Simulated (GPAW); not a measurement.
Runs of GPAW 26.7.0 on RbCdF3. Symmetry: Pm-3m, No. 221, cubic system. Conventional cell: a = 4.425 Å, b = 4.425 Å, c = 4.425 Å, α = 90.00°, β = 90.00°, γ = 90.00°. Cd (site symmetry m-3m) has 6 F at 2.21 Å as nearest neighbours. Rb (site symmetry m-3m) has 12 F at 3.13 Å as nearest neighbours. F (site symmetry 4/mmm) is surrounded by 2 Cd at 2.21 Å. The cell comes from a database or a generator and needn't be the stable form of this composition.

| task | level | spin | cell | band path | band points | optimizer | fmax | max steps | gap on the mesh (eV) | pressure (GPa) | relaxed volume (Å³/atom) |
| --- | --- | --- | --- | --- | --- | --- | --- | --- | --- | --- | --- |
| band structure | PBE | off | as given | GXMGRX,MR | 60 | - | - | - | 3.37 | 1.6 | - |
| relaxation of cell and atoms | PBE+D3(BJ) | off | relaxed | - | - | BFGS | 0.02 eV/Å | 60 | 3.37 | 0.0 | 17.42 |
| relaxation of cell and atoms | PBE+D4 | off | relaxed | - | - | BFGS | 0.02 eV/Å | 60 | 3.36 | 0.0 | 17.51 |
| relaxation of cell and atoms | PBE | off | relaxed | - | - | BFGS | 0.02 eV/Å | 60 | 3.34 | 0.1 | (a) |
| band structure | PBE | SOC, no magnetisation | as given | GXMGRX,MR | 60 | - | - | - | 3.36 | 1.6 | - |

Alike in all rows: potentials or basis GPAW PAW data sets (gpaw-data 1.2.1), pw; k mesh 5 × 5 × 5; cutoff (eV) 800; smearing fermi-dirac 0.05 eV.

Problem. Fill in the values left out.

Solution. (a) 17.77.

Caveats: the real-space grid changes only in steps as the cell moves (some runs); an odd mesh through Γ misses points on the zone boundary, where band edges often lie (some runs); the mesh misses the band edges, which the band path finds closer together (some runs); spin-orbit coupling was added after a scalar SCF, so levels and gaps hold it while energy, forces, pressure and moments don't (some runs); this program's spin-orbit splittings come out too wide for heavy elements (some runs).

A k mesh can miss the band edges, and rows without SOC leave out spin-orbit coupling on Cd, Rb.

Wall times with 5 atoms in the input: PBE+D3(BJ) cell relaxation, 69 s; PBE cell relaxation, 70 s; PBE+D4 cell relaxation, 73 s; PBE band structure (2 runs), 2.5 min each. They ran on one thread of Arm Neoverse V2. Each time covers all that its run computed. The hosts were shared, so the times are rough.
